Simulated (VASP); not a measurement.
The system is FeI2.

```
I Fe
1.0
     4.04000    0.00000    0.00000
    -2.02000    3.49874    0.00000
     0.00000    0.00000    6.75000
I Fe
2 1
Cartesian
  2.0200 1.1662 5.0625
  0.0000 2.3325 1.6875
  0.0000 0.0000 0.0000
```

```yaml
Program: VASP 6.6.1
Task: relaxation of cell and atoms
Functional: optB86b-vdW
Potentials_or_basis: VASP PAW PBE potentials, release 64 (I, Fe)
Cutoff: 600 eV
k_mesh: 8 × 8 × 4
Occupations: fermi-dirac, width 0.05 eV
Spin: collinear spin, ferromagnetic start
Starting_moments: "[0.0, 0.0, 3.0] μB"
```

At the start: pressure -2.6 GPa; volume 31.80 Å³/atom.

How do energy, volume and symmetry change on relaxing?

Over 12 steps the energy falls by 22.8 meV/atom and the volume is 30.37 Å³/atom (-4.5 %); space group P-3m1 (No. 164, to 0.05 Å); moment 4.00 μB per cell.

The path:
| step | energy change (eV) | largest force (eV/Å) | pressure (GPa) | volume (Å³) |
| --- | --- | --- | --- | --- |
| 1 | 0.0000 | 0.5399 | -2.56 | 95.41 |
| 2 | -0.0632 | 0.0116 | 0.55 | 88.56 |
| 3 | -0.0645 | 0.0850 | 0.10 | 89.36 |
| 4 | -0.0645 | 0.0745 | 0.16 | 89.25 |
| 5 | -0.0654 | 0.0605 | 0.16 | 89.44 |
| 6 | -0.0673 | 0.0196 | 0.12 | 90.04 |
| 7 | -0.0679 | 0.0578 | 0.13 | 91.22 |
| 8 | -0.0681 | 0.0350 | 0.12 | 90.85 |
| 9 | -0.0679 | 0.0409 | -0.28 | 91.70 |
| 10 | -0.0684 | 0.0009 | -0.04 | 91.22 |
| 11 | -0.0684 | 0.0002 | -0.05 | 91.24 |
| 12 | -0.0685 | 0.0021 | 0.01 | 91.12 |

Final structure:
```
I Fe
1.0
     3.95854    0.00000    0.00000
    -1.97927    3.42820    0.00000
     0.00000    0.00000    6.71413
I Fe
2 1
Direct
  0.66667 0.33333 0.75860
  0.33333 0.66667 0.24140
  0.00000 0.00000 0.00000
```

Caveat: the PAW data sets were made with another functional, which shifts forces and pressure a little.

The optB86b-vdW cell relaxation behind this (3 atoms in its input) needed 18 min on one MPI rank of Intel Xeon 6975P-C (Granite Rapids). Launch command: `mpirun -np 1 vasp_std > vasp.out`. The host was shared, so the time is rough.
